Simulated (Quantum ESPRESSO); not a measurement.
The system is CuPt.

```
CELL_PARAMETERS angstrom
1.36230 0.78652 4.24445
-1.36230 0.78652 4.24445
0.00000 -1.57305 4.24445
ATOMIC_POSITIONS crystal
Pt 0.50000 0.50000 0.50000
Cu 0.00000 0.00000 0.00000
```

The cell comes from a database or a generator and needn't be the stable form of this composition.

Base run:

* Program: Quantum ESPRESSO 7.5
* Functional: PBEsol
* Potentials or basis: GBRV 1.5 PBEsol
* Cutoff: 762 eV
* Density cutoff: 6095 eV
* k mesh: 11 × 11 × 11
* Occupations: fermi-dirac, width 0.05 eV
* Spin: no spin polarisation

Its results: band gap on the k mesh none (metal or under the smearing width); pressure -4.4 GPa.

**Question.** The run is repeated on the same cell with these changes: potentials or basis from GBRV 1.5 PBEsol to unnamed-code NC SR PBE; cutoff from 762 eV to 1252 eV; density cutoff from 6095 eV to 5007 eV; valence electrons from 35 to 37. What comes out?

**Answer.** Band gap on the k mesh none (metal or under the smearing width); pressure -3.8 GPa.

Caveats: the potentials were made for another functional, which shifts forces and pressure (some runs); spin-orbit coupling is left out, which moves the levels of the heavy elements (some runs).

Wall times with 2 atoms in the input: PBEsol band structure, 4.2 min; PBEsol single point, 7.6 min. They ran on 2 MPI ranks of Arm Neoverse V2. Each time covers all that its run computed. The hosts were shared with other jobs, which can slow a run.
